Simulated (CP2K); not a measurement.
Crystal: NbRh.

```
Rh Nb
1.0
     4.51000    0.00000    0.00000
     0.00000    2.81300    0.00000
     0.00000    0.00000    4.80800
Rh Nb
2 2
Direct
  0.75000 0.50000 0.32800
  0.25000 0.50000 0.67200
  0.75000 0.00000 0.81800
  0.25000 0.00000 0.18200
```

- Program: CP2K 2026.2
- Task: relaxation of cell and atoms
- Functional: LDA
- Potentials or basis: GTH_POTENTIALS Rh GTH-PADE-q17, Nb GTH-PADE-q13; TZVP-MOLOPT-PBE-GTH basis
- Density cutoff: 6123 eV
- k mesh: 5 × 7 × 4
- Occupations: fermi-dirac, width 0.05 eV
- Spin: no spin polarisation

At the start: pressure -3.0 GPa; volume 15.25 Å³/atom.

Question: Where does the relaxation end?

Answer: Over 13 steps the energy falls by 20.5 meV/atom and the volume is 15.11 Å³/atom (-0.9 %); space group Pmma (No. 51, to 0.05 Å).

Step by step:
| step | energy change (eV) | largest force (eV/Å) | volume (Å³) |
| --- | --- | --- | --- |
| 1 | 0.0000 | 0.6690 | 61.00 |
| 2 | -0.0181 | 0.5913 | 60.79 |
| 3 | -0.0663 | 0.1959 | 59.73 |
| 4 | -0.0700 | 0.1847 | 59.85 |
| 5 | -0.0814 | 0.0572 | 60.53 |
| 6 | -0.0815 | 0.0517 | 60.50 |
| 7 | -0.0818 | 0.0129 | 60.46 |
| 8 | -0.0818 | 0.0098 | 60.46 |
| 9 | -0.0819 | 0.0082 | 60.47 |
| 10 | -0.0819 | 0.0088 | 60.47 |
| 11 | -0.0819 | 0.0085 | 60.47 |
| 12 | -0.0819 | 0.0041 | 60.46 |
| 13 | -0.0819 | 0.0041 | 60.46 |

Final structure:
```xyz
4
Lattice="4.4975 0.0000 0.0000 0.0000 2.7897 0.0000 0.0000 0.0000 4.8185" Properties=species:S:1:pos:R:3 pbc="T T T"
Rh    3.3731    1.3949    1.5120
Rh    1.1244    1.3949    3.3065
Nb    3.3731    0.0000    3.8816
Nb    1.1244    0.0000    0.9369
```

Caveat: the basis of atomic orbitals isn't converged, which shifts pressures, moduli and gaps.

Time and hardware: the LDA cell relaxation behind this (4 atoms in its input) took 6.1 min (wall time) on 3 MPI ranks of Intel Xeon 6975P-C (Granite Rapids). Command: `OMP_NUM_THREADS=1 mpirun -n 3 cp2k.psmp -i nbrh_vcrelax.inp -o nbrh_vcrelax.out`. The host was shared, so the time is rough.
